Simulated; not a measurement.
**Zr on a Nb site in LiNbO₃**

These are results of DFT PBE, scalar-relativistic, plane waves, PAW, not measurements. Settings: 420 eV cutoff, 2×2×2 k-mesh, shifted by half a step, Gaussian smearing of 0.01 eV, collinear spin.

Host crystal, relaxed:

```yaml
crystal:
  lattice:
    - [2.61150, 1.50775, 4.59828]
    - [-2.61150, 1.50775, 4.59828]
    - [0.00000, -3.01550, 4.59828]
  atoms:
    - { symbol: Li, position: [0.25000, 0.25000, 0.25000] }
    - { symbol: Li, position: [0.75000, 0.75000, 0.75000] }
    - { symbol: Nb, position: [0.50000, 0.50000, 0.50000] }
    - { symbol: Nb, position: [0.00000, 0.00000, 0.00000] }
    - { symbol: O, position: [0.13037, 0.36963, 0.75000] }
    - { symbol: O, position: [0.36963, 0.75000, 0.13037] }
    - { symbol: O, position: [0.86963, 0.63037, 0.25000] }
    - { symbol: O, position: [0.25000, 0.86963, 0.63037] }
    - { symbol: O, position: [0.63037, 0.25000, 0.86963] }
    - { symbol: O, position: [0.75000, 0.13037, 0.36963] }
```

Supercell of 40 atoms, rows in host cell vectors: -1 1 1; 1 -1 1; 1 1 -1. Atoms relax at the host's cell, keeping the symmetry that the supercell leaves at the site. The cell is small, so energies carry finite-size errors of tenths of an eV. The host's Kohn–Sham gap is 2.50 eV. Atoms are taken from and returned to the elements' standard states.

Defect: Zr on a Nb site set at (0.500, 0.500, 0.500) of the host cell. Before relaxation its nearest neighbours are 6 O at 2.00 Å.

| charge | E_f at the valence band top (eV) | moment (μB) | largest move (Å) | atoms near the site |
| --- | --- | --- | --- | --- |
| 0 | 0.75 | 1.00 | 0.35 | 6 O at 2.08 Å |

Cost: 6 of the runs behind this took 3.3 s to 2.5 min of wall time each (median 8.9 s), on 1 to 4 threads of Arm Neoverse V1 or virtual AMD Turin (Zen 5), where recorded. Among them: PBE single point, 6.5 s on 4 threads; PBE relaxation, 2.5 min on 4 threads. The times give a sense of scale, and aren't a controlled comparison. Some machines were shared, so the times are rough. The program was a development build.
